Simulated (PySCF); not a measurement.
# Sn: equation of state with PBEsol

The system is Sn.

```
Sn
1.0
     0.00000    3.23334    3.23334
     3.23334    0.00000    3.23334
     3.23334    3.23334    0.00000
Sn
2
Direct
  0.75000 0.75000 0.75000
  0.50000 0.50000 0.50000
```

This isn't the form of Sn at room conditions, which is tetragonal (white tin).

```json
{"Program": "PySCF 2.14.0", "Task": "equation of state", "Functional": "PBEsol", "Potentials or basis": "DZVP-MOLOPT-SR/GTH-PBE (potentials made for PBE)", "k mesh": "7 × 7 × 7", "Occupations": "fermi-dirac, width 0.05 eV", "Spin": "no spin polarisation"}
```

* Equilibrium volume: 36.82 Å³/atom (rough: see the caveat)
* Bulk modulus: 37 GPa (rough)

Energy against volume, from the lowest point:
| volume (Å³/atom) | energy (meV/atom) |
| --- | --- |
| 31.775 | 100.74 |
| 32.451 | 71.81 |
| 33.127 | 48.38 |
| 33.803 | 29.96 |
| 34.479 | 16.05 |
| 35.155 | 6.21 |
| 35.831 | 0.00 |

It took 15 min on 2 threads of Intel(R) Xeon(R) Platinum 8375C CPU @ 2.90GHz (Ice Lake), on a shared host.

Caveat: the minimum lies near or beyond the end of the volumes run; the potentials were made for another functional, which shifts forces and pressure; the basis of atomic orbitals isn't converged, which shifts pressures, moduli and gaps.
